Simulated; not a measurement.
# TiO₂ on a mismatched substrate

Level of theory: DFT r2SCAN+U, scalar-relativistic, plane waves, PAW. Run with 500 eV cutoff, 6×6×8 k-mesh, Gaussian smearing of 0.02 eV, no spin polarisation, U_eff Ti 4.0 eV on d shells.

Reference structure (relaxed):

```yaml
crystal:
  lattice:
    - [4.59734, 0.00000, 0.00000]
    - [0.00000, 4.59734, 0.00000]
    - [0.00000, 0.00000, 2.99318]
  atoms:
    - { symbol: Ti, position: [0.50000, 0.50000, 0.00000] }
    - { symbol: Ti, position: [0.00000, 0.00000, 0.50000] }
    - { symbol: O, position: [0.69483, 0.69483, 0.50000] }
    - { symbol: O, position: [0.80517, 0.19483, 0.00000] }
    - { symbol: O, position: [0.19483, 0.80517, 0.00000] }
    - { symbol: O, position: [0.30517, 0.30517, 0.50000] }
```

The a-b plane is strained alike in both directions, as on a substrate, while c and the atoms relax within the symmetry that the strain leaves. Stress is positive in compression; energies are free energies at the smearing used, per atom.

```tsv
strain (%)	c (Å)	σ in plane (GPa)	ΔE (meV/atom)
-4.5	3.0973	20.06	56.60
-3.0	3.0586	12.87	24.51
-1.5	3.0239	6.15	5.95
+0.0	2.9932	-0.01	0.00
+1.5	2.9662	-5.51	5.58
+3.0	2.9429	-10.26	21.42
+4.5	2.9230	-14.22	46.13
```

**Question.** Get the biaxial modulus twice, from the stresses and from the energies of the innermost pair.

**Answer.** From stress: M = −Δσ/Δε = (6.15 − (-5.51)) / 0.030 = 389 GPa. Two in-plane directions each store σε/2, so the energy density is Mε²: M = (mean ΔE)/(V ε²) = 5.77 meV / (10.544 Å³ × 0.015²) × 0.16022 GPa Å³/meV = 389 GPa. The two agree.

**Question.** How well does Mε², with M from the stresses, predict the outermost points?

**Answer.** 51.8 meV predicted against 56.6 computed at -4.5 %; 51.8 meV predicted against 46.1 computed at +4.5 %. Compression costs more than stretching, the usual sign of bonds that stiffen as they shorten.

**Question.** How does c respond, and up to what thickness can a film with 1 % or 2 % misfit stay coherent on a thick substrate?

**Answer.** c answers with ε_c = −0.64 ε. In an isotropic solid that ratio is 2ν/(1 − ν), so ν = r/(2 + r) = 0.24. A film of thickness h stores Mε²h per area, 38.9 mJ/m² per nm at 1 %. The Matthews–Blakeslee balance for pure edge misfit dislocations, h = b/(8πf(1 + ν)) × (ln(h/b) + 1), with b taken as the in-plane vector a = 4.60 Å, solved by iteration, gives 5.0 nm at f = 1 % and 1.7 nm at 2 %. This is an isotropic estimate in which the moduli cancel; the real Burgers vector, glide system, anisotropy and slow kinetics can shift it by a factor of a few, mostly upward.

Cost: 7 runs of about 9.4 core-minutes in all, on Arm Neoverse V1 (shared hosts).